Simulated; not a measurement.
# MgB2: the effect of functional

The system is MgB2.

```
Mg B
1.0
     3.08500    0.00000    0.00000
    -1.54250    2.67169    0.00000
     0.00000    0.00000    3.52300
Mg B
1 2
Direct
  0.00000 0.00000 0.00000
  0.66667 0.33333 0.50000
  0.33333 0.66667 0.50000
```

Alike in all runs:

| Quantity | Value |
| --- | --- |
| Program | unnamed code |
| Task | band structure |
| Potentials or basis | all-electron LAPW, scalar-relativistic |
| Basis error allowed | 0.002 eV/atom |
| k mesh | 10 × 10 × 8 |
| Occupations | fermi-dirac, width 0.05 eV |
| Spin | no spin polarisation |

```tsv
functional	cutoff	pressure (GPa)
PBEsol	269 eV (chosen from the basis error)	-3.1
LDA	272 eV (chosen from the basis error)	?
r2SCAN	269 eV (chosen from the basis error)	-2.1
PBE	269 eV (chosen from the basis error)	-0.9
```

Question: What does the run with functional LDA give?

Answer: Pressure -7.5 GPa.

Time and hardware: 4 timed runs behind this (inputs of 3 atoms) took 4 to 4.8 s of wall time each, on 2 threads of Arm Neoverse V2. The hosts were shared, so the times are rough. The program was a development build.
